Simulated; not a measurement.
**NbRu: strain and displacement**

```
CELL_PARAMETERS angstrom
3.00000 0.00000 0.00000
0.00000 3.00000 0.00000
0.00000 0.00000 3.38000
ATOMIC_POSITIONS crystal
Nb 0.00000 0.00000 0.00000
Ru 0.50000 0.50000 0.50000
```

Atom numbers follow the list: Nb1, Ru2.

The cell is COD entry 1538200, as deposited and not checked against the literature; nothing was relaxed.

Spin polarisation is left out, and whether a magnetic state lies lower isn't shown here.

Level of theory: DFT, PBEsol, all-electron PAW with datasets made for the crystal, scalar-relativistic.

Settings: a Γ-centred 11×11×10 k mesh, Fermi–Dirac smearing of 0.05 eV, cutoff 260 eV (chosen by the program for this cell), no spin polarisation.

The unchanged cell is at 4.59 GPa.

In a metal, stresses and small energies carry noise from the k mesh.

x, y and z are the Cartesian axes of the cell as listed; fractional coordinates follow a strain, and an engineering shear is twice the off-diagonal strain component.

One change gave: energy change +3 meV/atom; stress change (xx, yy, zz, yz, xz, xy) 0.11, 0.11, 0.36, -1.13, -1.13, -1.11 GPa, compression positive. Which change was it?
A. equal xy, yz and zx engineering shear strains of -2 %
B. equal xy, yz and zx engineering shear strains of +2 %
C. equal xy, yz and zx engineering shear strains of +1 %
D. equal xy, yz and zx engineering shear strains of -1 %

B. For equal xy, yz and zx engineering shear strains of -2 %: energy change +4 meV/atom; stress change (xx, yy, zz, yz, xz, xy) 0.08, 0.08, 0.48, 1.20, 1.20, 1.20 GPa, compression positive. For equal xy, yz and zx engineering shear strains of -1 %: energy change under 1 meV/atom; stress change (xx, yy, zz, yz, xz, xy) 0.01, 0.01, 0.13, 0.61, 0.61, 0.61 GPa, compression positive. For equal xy, yz and zx engineering shear strains of +1 %: energy change under 1 meV/atom; stress change (xx, yy, zz, yz, xz, xy) 0.02, 0.02, 0.11, -0.60, -0.60, -0.59 GPa, compression positive.

Time and hardware: 5 timed runs behind this (inputs of 2 atoms) took 16 to 46 s of wall time each (median 44 s), on one thread of Arm Neoverse V2 or Intel Xeon 6975P-C (Granite Rapids). Launch command: `dft run input.yaml --threads 1 --pin off --max-ram 3072MiB --backend cpu --events-out ev --progress --plain --runs-dir out`. The hosts were shared with other jobs. The program was a development build.
